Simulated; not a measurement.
**K: convergence with xc grid**

Input of the first run (xc grid 1); the others differ in this setting and in those tied to it:

The input input.yaml:

```yaml
crystal:
  lattice:
    - [10.287955, 0.036159, -0.036307]
    - [0.036159, 9.827193, -0.070101]
    - [-0.015577, -0.030077, 4.346171]
  atoms:
    - { symbol: K, position: [0.003499, 0.00029, 0.001815] }
hamiltonian:
  xc: lda
  pseudopotentials: { kind: paw }
kpoints:
  mp_grid: { grid: [2, 2, 5] }
scf:
  occupations: { method: gaussian, width: 0.05 }
output:
  forces: true
  stress: true
  eigenvalues: true
basis:
  xc_grid: 1
```

Potentials or basis: built-in PAW.

The run is started by

```console
$ dft run input.yaml --threads 2 --pin off --max-ram 5632MiB --backend cpu --events-out ev --progress --plain --runs-dir out
```

The cell isn't the ideal one: cell strained at random at fixed volume.

This isn't the form of K at room conditions, which is bcc.

Hardware: 2 threads of Arm Neoverse V2 (shared host).

```csv
xc grid,"energy less the tightest run, at zero smearing (meV/atom)",SCF cycles,CPU time (s),peak memory (GiB)
1,0.00,6,2.7,0.41
2,0.00,6,3,0.42
3,0.00,6,3.5,0.45
4,0.00,6,4.6,0.54
5,0.00,6,6.4,0.7
```

Against the tightest run, the energy stays within 1 meV/atom from 1 on. The tightest run that finished is the yardstick and may itself not be fully converged.
